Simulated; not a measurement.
A plane-wave DFT run (scalar-relativistic PAW potentials unless the input names others): input and command.

```yaml
crystal:
  lattice:
    - [1.9726007372, 3.4166446999, 0.0]
    - [-0.0011693621, 0.0006751315, 6.5155791436]
    - [5.9162047775, -3.4157224209, -0.0014166304]
  atoms:
    - { symbol: Si, position: [0.5, 0.0664185894, 0.1638203116] }
    - { symbol: Ge, position: [1.0, 0.0592987862, 0.66984946] }
    - { symbol: Ge, position: [0.5, 0.5683104344, 0.8400200401] }
    - { symbol: Si, position: [1.0, 0.5576523746, 0.3268861609] }
    - { symbol: Si, position: [0.5, 0.4333481273, 0.1705079951] }
    - { symbol: Ge, position: [1.0, 0.4407962448, 0.6625822866] }
    - { symbol: Si, position: [0.5, 0.9413169918, 0.8398384521] }
    - { symbol: Ge, position: [1.0, 0.9328584516, 0.3264952936] }
basis:
  ecutwfc: 420
  ecutrho_ratio: 1
kpoints:
  mp_grid: { grid: [10, 6, 6] }
hamiltonian:
  xc: pbe
scf:
  occupations: { method: gaussian, width: 0.1 }
  max_iter: 80
output:
  forces: true
  eigenvalues: true
  stress: true
```

```bash
dft run input.yaml --threads 1 --pin off --max-ram 2560MiB --backend cpu --events-out ev --progress --plain --runs-dir out
```

Abridged log:
```
Pseudopotentials: kind: paw
Pseudopotential: Si, paw, valence charge 4, recommended cutoff 420 eV (normal)
Pseudopotential: Ge, paw, valence charge 14, recommended cutoff 420 eV (normal)
Functional definition: PBE
Crystal: 8 atoms, lattice volume = 175.604 Å³
Basis set: ecut = 420 eV, 3451 PW (Γ), exchange–correlation on 40×64×72 points (8 copies of the dense FFT grid, shifted against one another)
Bands: 44, of which v1, the nominal top of the filled ones, is band 36 counted from 1 (35 counted from 0)
Symmetry: 2 space group operations
Space group: Pm (ITA 6), of the structure as read, at distance tolerance 5.6e-5 Å
k-points: 120 of 360 (time reversal used)
Initial density: superposition of atomic densities (neutral atoms: chi_scale 0, normalization atom), corrected by the library's trained network
Initial wavefunctions: pseudopotential atomic-orbital guess
Functional: x = pbe(κ = 0.804, μ = 0.21951497), c = pbe(β = 0.06672455)
SCF iter   1: F=—  HF=-19733.001747 eV  |F-HF|=—  |Δ(HF+E_count)|=         —  Δρ=3.35e-3  dr2=9.86e-3  ethr=1.77e-3  ⟨swp⟩=6.9  Hψ=21835  notcnv=0
SCF iter   2: F=—  HF=-19732.996987 eV  |F-HF|=—  |Δ(HF+E_count)|=   4.76e-3  Δρ=7.33e-4  dr2=1.23e-3  ethr=1.37e-5  ⟨swp⟩=2.0  Hψ=10515  notcnv=0
SCF iter   3: F=—  HF=-19732.996633 eV  |F-HF|=—  |Δ(HF+E_count)|=   3.54e-4  Δρ=5.20e-4  dr2=3.19e-4  ethr=1.71e-6  ⟨swp⟩=2.0  Hψ=9277  notcnv=0
automatic band count: iteration 3 solves 43 bands in place of 44: the levels show a gap, and the empty bands left out lie too high to hold charge; the band table lists the bands solved (type scf.n_extra_bands for more)
SCF iter   4: F=—  HF=-19732.996776 eV  |F-HF|=—  |Δ(HF+E_count)|=   1.43e-4  Δρ=1.65e-4  dr2=4.60e-5  ethr=4.43e-7  ⟨swp⟩=2.0  Hψ=6874  notcnv=0
SCF iter   5: F=—  HF=-19732.998865 eV  |F-HF|=—  |Δ(HF+E_count)|=   2.09e-3  Δρ=4.42e-5  dr2=2.96e-6  ethr=6.39e-8  ⟨swp⟩=2.0  Hψ=6883  notcnv=0
SCF iter   6: F=—  HF=-19732.998871 eV  |F-HF|=—  |Δ(HF+E_count)|=   5.37e-6  Δρ=1.52e-5  dr2=3.24e-7  ethr=4.11e-9  ⟨swp⟩=2.0  Hψ=9282  notcnv=0
SCF iter   7: F=-19732.998872 eV  HF=-19732.998872 eV  |F-HF|=2.55e-8  |Δ(HF+E_count)|=   1.20e-6  Δρ=4.50e-6  dr2=6.92e-8  ethr=1.39e-10  ⟨swp⟩=9.0  Hψ=23490  notcnv=0
SCF 1 converged in 7 iterations: F = -19732.998872 eV  dr2 = 6.92e-8
SCF converged after 7 iterations
Free energy (F): -19732.998872 eV
Harris-Foulkes:  -19732.998872 eV  (|F-HF|=2.55e-8)
Internal energy: -19732.998707 eV  (E = F + TS)
E sigma→0 (E₀):  -19732.998790 eV
Entropy (-TS):   -0.000164 eV (-0.021 meV/atom)
Fermi energy:    7.455797 eV
--- Forces (eV/Å), atoms counted from 1 ---
  atom   1  Si     0.00283757    -0.00163827    -0.00076666
  atom   2  Ge    -0.72439050     0.41822705     0.48874980
  atom   3  Ge     0.09682447    -0.05590163     0.68907622
  atom   4  Si    -0.00269739     0.00155734     0.00306756
  atom   5  Si    -0.00243192     0.00140407    -0.00118026
  atom   6  Ge     0.75464035    -0.43569181    -1.26348404
  atom   7  Si     0.00302663    -0.00174743    -0.00347146
  atom   8  Ge    -0.12775764     0.07376091     0.08799492
--- Stress (GPa, compression-positive) ---
       29.381869      -0.609409       0.616173
       -0.609409      28.678184      -0.355748
        0.616173      -0.355748      28.870452
  P = ⅓ Tr σ = 28.9768 GPa (289.768 kbar)
```

What is wrong with this input?

The fault is a density cutoff too low for products of the waves, which reach up to 4 times the waves' cutoff (basis.ecutrho_ratio: not typed → 1, the first being the value of the sound run). Setting it back cures it. The log, from which this was withheld above, says: «Warning: basis.ecutrho_ratio = 1 (ecutrho = 420 eV) is below the records' recommended 1680 eV» «settings of this run that can trade accuracy for cost: basis.ecutrho_ratio < 4. Do not mix this run's numbers with those of runs without the same settings; the input reference describes each key» The run converged all the same, with an energy at zero smearing 1.3 eV/atom below the reference's, pressure 28.98 GPa, largest force 1.535 eV/Å, gap on the mesh 0.22 eV, so convergence alone doesn't show that an input is right. A reference run on usual settings, whose relaxation ended at this geometry, converged, and the end of its own relaxation has pressure 0.00 GPa, largest force 0.003 eV/Å, gap on the mesh 0.18 eV.

The run took 43 s on 1 thread of Intel(R) Xeon(R) 6975P-C (Granite Rapids) (shared host), peak memory 0.82 GiB.